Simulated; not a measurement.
# Th, space group Im-3m: an all-electron LAPW single point

With the program's Python interface.

Input file `POSCAR`:
```text
Th
1.0
  -2.05500000    2.05500000    2.05500000
   2.05500000   -2.05500000    2.05500000
   2.05500000    2.05500000   -2.05500000
Th
1
Direct
   0.00000000    0.00000000    0.00000000
```

Notebook, run cell by cell (the value of a cell's last expression is shown):

In [1]:
```python
import warnings

import dft
from ase.data import atomic_numbers
from ase.io import read
import numpy as np
import spglib
```

In [2]:
```python
warnings.simplefilter("ignore", dft.DeckWarning)
```

In [3]:
```python
atoms = read("POSCAR", format="vasp")
xtal = dft.Crystal.from_ase(atoms)
```

In [4]:
```python
xtal.resolved().sites[-1]
```
Out [4]:
```text
Site(symbol='Th', position=(0.0, 0.0, 0.0), moment=None, axis=None, held=None, saved=None)
```

In [5]:
```python
calculation = (
    xtal.calculation()
    .functional("PBEsol")
    .occupations("fermi_dirac")
    .kpoints(9)
    .pseudopotentials("all_electron", lapw=True)
    .forces()
    .stress()
)
history = []
res = calculation.session().plan().execute(on_event=lambda event: history.append(event["data"]["dr2_ev"]) if event["event"] == "scf_iter" else None)
rep = res.report
```

In [6]:
```python
[(site.symbol, site.position_frac.round(4).tolist()) for site in res.lattice.sites]
```
Out [6]:
```text
[(<Element.TH: 'Th'>, [0.0, 0.0, 0.0])]
```

In [7]:
```python
print("density residual by iteration (eV):", " ".join(f"{value:.1e}" for value in history[:40]))
```
```text
density residual by iteration (eV): 8.1e-03 4.4e-03 6.8e-04 3.0e-05 1.2e-05 1.4e-06 6.6e-08 4.5e-09
```

In [8]:
```python
n_atoms = len(rep["lattice"]["sites"])
print("F =", round(rep["free_energy_ev"], 4), "eV for", n_atoms, "atoms")
print("E(sigma -> 0) =", round(rep["energy_sigma0_ev"], 4), "eV, TS =", round(rep["entropy_ts_ev"], 5), "eV")
print("closed by", rep["closed_by"], "after", rep["n_iterations"], "iterations")
```
```text
F = -719125.0712 eV for 1 atoms
E(sigma -> 0) = -719125.0345 eV, TS = 0.07342 eV
closed by deck_thresholds after 8 iterations
```

In [9]:
```python
print("forces (eV/A)")
for site, force in zip(res.lattice.sites, rep["forces_ev_ang"]):
    print(f"  {site.symbol:2s} {force[0]:9.4f} {force[1]:9.4f} {force[2]:9.4f}")
```
```text
forces (eV/A)
  Th    0.0000   -0.0000    0.0000
```

In [10]:
```python
stress = np.array(rep["stress_gpa"])
print(f"pressure {np.trace(stress) / 3:.3f} GPa")
print("stress tensor, GPa, positive in compression")
np.round(stress, 3) + 0.0
```
```text
pressure -6.042 GPa
stress tensor, GPa, positive in compression
```
Out [10]:
```text
array([[-6.042,  0.   ,  0.   ],
       [ 0.   , -6.042,  0.   ],
       [ 0.   ,  0.   , -6.042]])
```

In [11]:
```python
spg_cell = (res.lattice.cell_ang, [s.position_frac for s in res.lattice.sites], [atomic_numbers[s.symbol] for s in res.lattice.sites])
for tolerance in (1e-5, 1e-3, 1e-1):
    print(f"symprec {tolerance:g} A: {spglib.get_spacegroup(spg_cell, symprec=tolerance)}")
print("operations used by the run:", rep["n_symmetry_ops"])
```
```text
symprec 1e-05 A: Im-3m (229)
symprec 0.001 A: Im-3m (229)
symprec 0.1 A: Im-3m (229)
operations used by the run: 48
```

In [12]:
```python
errors = rep["lapw_basis_errors"]
print(f"estimated basis error {1000 * errors['total_ev_per_atom']:.3f} meV/atom, target {1000 * errors['basis_error_target_ev_per_atom']:.3f}")
for sphere in errors["spheres"]:
    print(f"  {sphere['species']:2s} muffin-tin radius {sphere['muffin_tin_radius_ang']:.3f} A, core shells {sphere['core_shells']}")
```
```text
estimated basis error 0.097 meV/atom, target 0.250
  Th muffin-tin radius 1.780 A, core shells 10
```

All-electron totals depend on functional, relativistic treatment and basis; only differences at equal settings carry meaning. For a metal this k-point mesh is coarse: on a finer one energies can move by several to tens of meV an atom and pressures by half a GPa or more, differences at one mesh by less. Spin-orbit coupling, which matters for elements this heavy, is left out. At these settings the cell as given stands under about -6 GPa, so it isn't at this functional's equilibrium volume. This isn't the structure that Th takes at ambient conditions. Finished in 3.9 s on 1 thread of Arm Neoverse V2, on a shared host, peak memory 0.37 GiB.

(Lines on the test bed's own set-up are left out of the output.)
